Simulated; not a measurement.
Relaxing Hf2Ge

The calculation used DFT PBE, scalar-relativistic, plane waves, PAW. Cutoff 420 eV, Γ-centred k mesh, Gaussian smearing, no spin polarisation in the final step.

The start is a database structure of Hf2Ge, space group I4/mcm (No. 140).

```yaml
crystal:
  lattice:
    - [-3.29027, 3.29027, 2.64647]
    - [3.29027, -3.29027, 2.64647]
    - [3.29027, 3.29027, -2.64647]
  atoms:
    - { symbol: Hf, position: [0.34424, 0.15576, 0.50000] }
    - { symbol: Hf, position: [0.84424, 0.34424, 0.18848] }
    - { symbol: Hf, position: [0.65576, 0.84424, 0.50000] }
    - { symbol: Hf, position: [0.15576, 0.65576, 0.81152] }
    - { symbol: Ge, position: [0.25000, 0.25000, 0.00000] }
    - { symbol: Ge, position: [0.75000, 0.75000, 0.00000] }
```

Steps on the 10×10×10 mesh (6 atoms). 4 of 6 steps are shown, and the free energy counts from the last. Trial steps that were taken back and renewals of the plane-wave basis can be among the rows.

```csv
step,ΔF (meV/atom),V (Å³/atom),P (GPa),largest force component (eV/Å)
1,3.7,19.10,2.75,0.048
2,10.1,20.17,-4.27,0.006
3,0.1,19.50,-0.12,0.024
6,0.0,19.49,0.00,0.000
```

A final relaxation ran on a 10×10×10 mesh. The relaxed crystal, I4/mcm (No. 140):

Space group I4/mcm (No. 140). a = 6.640 Å, b = 6.640 Å, c = 5.304 Å, α = 90.00°, β = 90.00°, γ = 90.00°
| atom | site | symmetry | x | y | z |
| --- | --- | --- | --- | --- | --- |
| Hf | 8h | m.2m | 0.1552 | 0.3448 | 0.0000 |
| Ge | 4a | 422 | 0.0000 | 0.0000 | 0.2500 |

| Quantity | Value |
| --- | --- |
| Volume per atom | 19.49 Å³ |
| Density | 12.20 g/cm³ |
| Energy over the elements | -0.65 eV/atom |
| Gap on the 10×10×10 mesh | 0 eV (a metal) |

Energies over the elements count from the elements' standard structures at the same level, with no empirical corrections.

The final run used a 10×10×10 mesh on its 6-atom cell and 0.10 eV smearing. For metals, differences of a few meV/atom aren't resolved. Spin–orbit coupling is left out.

A structure relaxed within its symmetry needn't be a true minimum.

Cost: 2 runs of about 6.4 core-minutes in all, on Arm Neoverse V2 (shared hosts).